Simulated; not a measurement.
# HgI: what symmetry allows forces and stress to be

```xyz
4
Lattice="-2.5154 2.5154 5.4134 2.5154 -2.5154 5.4134 2.5154 2.5154 -5.4134" Properties=species:S:1:pos:R:3 pbc="T T T"
Hg    0.0000    0.0000    1.2563
Hg    0.0000    0.0000    9.5704
I     0.0000    0.0000    3.7173
I     0.0000    0.0000    7.1095
```

The calculation used DFT PBEsol, scalar-relativistic, plane waves, PAW.

Cutoff 420 eV; k points 8×8×8 on the computed 4-atom cell (Γ-centred); Gaussian smearing, width 0.02 eV; no spin polarisation.

This distorted cell has space group I4/mmm, with 16 operations.

Task: Without a calculation: in which directions can each atom feel a force?

Result: A force must be left unchanged by every operation that keeps its atom in place, so it lies in the space that those operations leave fixed. Atoms that the group maps onto each other feel forces of one size.
| atom | site symmetry | operations at the site | equivalent to atom | allowed force (Cartesian) |
| --- | --- | --- | --- | --- |
| Hg1 | 4mm | 8 | 1 | along (0.00, 0.00, 1.00) |
| Hg2 | 4mm | 8 | 1 | along (0.00, 0.00, 1.00) |
| I3 | 4mm | 8 | 3 | along (0.00, 0.00, 1.00) |
| I4 | 4mm | 8 | 3 | along (0.00, 0.00, 1.00) |

That leaves 2 independent force components of 12. A relaxation in this cell that keeps the symmetry moves the atoms in these directions alone.

Task: And the stress tensor?

Result: It must be invariant under the point group, which leaves 2 independent components: yz, xz, xy vanish; xx = yy.

Task: Do the computed values obey this?

Result: Yes. Forces (eV/Å):
```
Hg1  0.000  0.000 -1.712
Hg2  0.000  0.000  1.712
I3   0.000  0.000  2.540
I4   0.000  0.000 -2.540
```

Stress (GPa, compression positive, xx yy zz yz xz xy): 0.50 0.50 20.30 0.00 0.00 0.00. The program imposes the same operations on density, forces and stress, so this confirms the analysis and is no independent test of the calculation.

Spin–orbit coupling is left out, which can shift energies with elements as heavy as these.

Run time: the PBEsol single point behind this (4 atoms in its input) took 20 s of wall time on one thread (processor not recorded). Command: `dft run input.yaml --threads 1 --pin off --max-ram 1331MiB --backend cpu --events-out ev --progress --plain --runs-dir out`. The program was a development build.
